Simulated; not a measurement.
A surface is cut from this relaxed crystal of Ag$_{3}$Sn:

```
Ag Sn
1.0
     4.88761    0.00000    0.00000
     0.00000    6.04222    0.00000
     0.00000    0.00000    5.26125
Ag Sn
6 2
Direct
  0.00000 0.74903 0.33705
  0.00000 0.25097 0.33705
  0.50000 0.24903 0.66295
  0.50000 0.75097 0.66295
  0.50000 0.00000 0.17411
  0.00000 0.50000 0.82589
  0.00000 0.00000 0.83294
  0.50000 0.50000 0.16706
```

Miller indices refer to the conventional cell of Pmmn (No. 59), a = 4.888 Å, b = 6.042 Å, c = 5.261 Å, α = 90.00°, β = 90.00°, γ = 90.00°.

The (011) slab of 24 planes, 11.2 Å thick with 15 Å of vacuum as cut; outer planes Sn (top) and Sn (bottom).

These are results of DFT PBE, scalar-relativistic, plane waves, PAW, not measurements. Settings: cutoff 420 eV, Γ-centred mesh 7×5×1 on the computed 24-atom cell, Gaussian smearing of 0.10 eV; no spin polarisation. The cell repeats along c with a dipole correction in the vacuum.

The slab's middle planes relax by over 3 % too, so it holds no bulk-like region.

Results for the relaxed slab:

```yaml
Surface_energy_mean_of_both_faces: 0.69 J/m²
Work_function: 4.30 eV
```

Relaxation lowers the energy by 0.062 J/m² a face; the largest move is 0.243 Å.

| plane (bottom to top) | atoms | spacing to next, bulk (Å) | relaxed (Å) | change (%) |
| --- | --- | --- | --- | --- |
| 1 | Sn | 0.314 | 0.335 | +6.7 |
| 2 | Ag | 0.691 | 0.725 | +5.0 |
| 3 | Ag | 0.349 | 0.205 | -41.3 |
| 4 | Ag | 0.602 | 0.409 | -32.1 |
| 5 | Ag | 0.349 | 0.414 | +18.4 |
| 6 | Ag | 0.691 | 0.913 | +32.2 |
| 7 | Ag | 0.314 | 0.223 | -28.8 |
| 8 | Sn | 0.658 | 0.630 | -4.3 |
| 9 | Sn | 0.314 | 0.322 | +2.6 |
| 10 | Ag | 0.691 | 0.831 | +20.2 |
| 11 | Ag | 0.349 | 0.313 | -10.3 |
| 12 | Ag | 0.602 | 0.491 | -18.5 |
| 13 | Ag | 0.349 | 0.313 | -10.3 |
| 14 | Ag | 0.691 | 0.831 | +20.2 |
| 15 | Ag | 0.314 | 0.322 | +2.6 |
| 16 | Sn | 0.658 | 0.630 | -4.3 |
| 17 | Sn | 0.314 | 0.223 | -28.8 |
| 18 | Ag | 0.691 | 0.913 | +32.2 |
| 19 | Ag | 0.349 | 0.414 | +18.4 |
| 20 | Ag | 0.602 | 0.409 | -32.1 |
| 21 | Ag | 0.349 | 0.205 | -41.3 |
| 22 | Ag | 0.691 | 0.725 | +5.0 |
| 23 | Ag | 0.314 | 0.335 | +6.7 |
| 24 | Sn |  |  |  |

Wall-clock times, where recorded: PBE single point (2 runs, 8 to 24 atoms), 30 s to 3.8 min each on 4 threads of Intel Xeon Platinum 8259CL (Skylake/Cascade Lake); PBE cell relaxation (8 atoms), 11 min on 2 threads of Intel Xeon at 2.5 GHz (Skylake/Cascade Lake); PBE relaxation (24 atoms), 17 min on 4 threads of Intel Xeon Platinum 8259CL (Skylake/Cascade Lake). Launch command of the longest: `dft run input.yaml --threads 4 --pin off --max-ram 10240MiB --backend cpu --events-out ev --progress --plain --runs-dir out`. The times give a sense of scale, and aren't a controlled comparison. The hosts were shared with other jobs. The program was a development build.
